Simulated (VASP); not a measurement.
# KCl: GW0, energies updated in G on PBEsol, bands on a path

KCl, Fm-3m (no. 225), 2 atoms in the cell. PBEsol, GW bands on a path; PAW potentials K_sv_GW, Cl_GW (PBE set).

GW scheme: evGW0; Iterations: 3; Orbital cutoff (eV): 300; Response cutoff (eV): 130; Empty bands, in units of the plane waves under the response cutoff: 1; Frequency points: 96.

## Input

INCAR.step1:
```
ALGO     = Normal         # electronic algorithm
EDIFF    = 1E-8           # SCF threshold, eV
ENCUT    = 300            # plane-wave cutoff, eV
GGA      = PS             # functional
ISMEAR   = 0              # smearing method
KPAR     = 4            
LASPH    = T              # aspherical terms in the spheres
LCHARG   = F              # write CHGCAR
LREAL    = F              # projectors in reciprocal space
LWAVE    = T              # write WAVECAR
NELM     = 150            # most SCF steps
PREC     = Accurate       # precision mode
SIGMA    = 0.05           # smearing width, eV
```

INCAR.step2, as INCAR.step1 but for:
```
- ALGO = Normal
- NELM = 150
+ ALGO = Exact
+ ISTART = 1
+ LOPTICS = T
+ NBANDS = 220
+ NELM = 1
```

INCAR.step3, as INCAR.step2 but for:
```
- ALGO = Exact
- EDIFF = 1E-8
- LOPTICS = T
- LWAVE = T
- NELM = 1
+ ALGO = EVGW0
+ ENCUTGW = 130
+ LWAVE = F
+ NBANDSGW = 16
+ NELMGW = 3
+ NOMEGA = 96
+ OMEGAMAX = 20
+ PRECFOCK = Fast
```

KPOINTS:
```
k-points
0
Gamma
  4 4 4
```

KPOINTS_OPT:
```
path GXWKGLUWLK,UX
12
line-mode
reciprocal
 0.0000000000  0.0000000000  0.0000000000  G
 0.5000000000  0.0000000000  0.5000000000  X

 0.5000000000  0.0000000000  0.5000000000  X
 0.5000000000  0.2500000000  0.7500000000  W

 0.5000000000  0.2500000000  0.7500000000  W
 0.3750000000  0.3750000000  0.7500000000  K

 0.3750000000  0.3750000000  0.7500000000  K
 0.0000000000  0.0000000000  0.0000000000  G

 0.0000000000  0.0000000000  0.0000000000  G
 0.5000000000  0.5000000000  0.5000000000  L

 0.5000000000  0.5000000000  0.5000000000  L
 0.6250000000  0.2500000000  0.6250000000  U

 0.6250000000  0.2500000000  0.6250000000  U
 0.5000000000  0.2500000000  0.7500000000  W

 0.5000000000  0.2500000000  0.7500000000  W
 0.5000000000  0.5000000000  0.5000000000  L

 0.5000000000  0.5000000000  0.5000000000  L
 0.3750000000  0.3750000000  0.7500000000  K

 0.6250000000  0.2500000000  0.6250000000  U
 0.5000000000  0.0000000000  0.5000000000  X
```

POSCAR:
```
KCl
1.0
    0.0000000000      3.1464700000      3.1464700000
    3.1464700000      0.0000000000      3.1464700000
    3.1464700000      3.1464700000      0.0000000000
K Cl
1 1
Direct
    0.0000000000      0.0000000000      0.0000000000
    0.5000000000      0.5000000000      0.5000000000
```

Commands (each step's output is kept before the next begins):
```
cat potpaw_PBE.64/K_sv_GW/POTCAR potpaw_PBE.64/Cl_GW/POTCAR > POTCAR
cp INCAR.step1 INCAR
mpirun -np 4 vasp_std > vasp.out
rm KPOINTS_OPT
cp INCAR.step2 INCAR
mpirun -np 4 vasp_std > vasp.out
cp INCAR.step3 INCAR
mpirun -np 4 vasp_std > vasp.out
```

## Result

- Quasiparticle gap on the path (eV): 8.38
- Starting gap on the path (eV): 5.03
- Direct quasiparticle gap on the path (eV): 8.38
- Direct starting gap on the path (eV): 5.03
- Correction of the gap between the band edges on the mesh (eV): 3.36
- Shift of the valence top (eV): -2.40
- Shift of the conduction bottom (eV): 0.95

Band edges at the points of the path that lie on the mesh, from the valence top (eV):

| point | highest filled, start | highest filled, quasiparticle | lowest empty, start | lowest empty, quasiparticle |
|---|---|---|---|---|
| G | 0.00 | 0.00 | 5.03 | 8.38 |
| X | -0.23 | -0.28 | 6.40 | 10.15 |
| W | -0.49 | -0.58 | 7.91 | 11.77 |
| L | -0.34 | -0.38 | 7.41 | 10.86 |

The bands on the path are those of PBEsol moved by quasiparticle shifts. At path points that lie on the mesh the shifts are the computed ones, and between them they are interpolated.

Limits: the gap still moves in the last iteration.

VASP 6.6.1 took 148 s on 4 cores (Intel Xeon Platinum 8259CL @ 2.50GHz (Skylake/Cascade Lake)), a shared host.
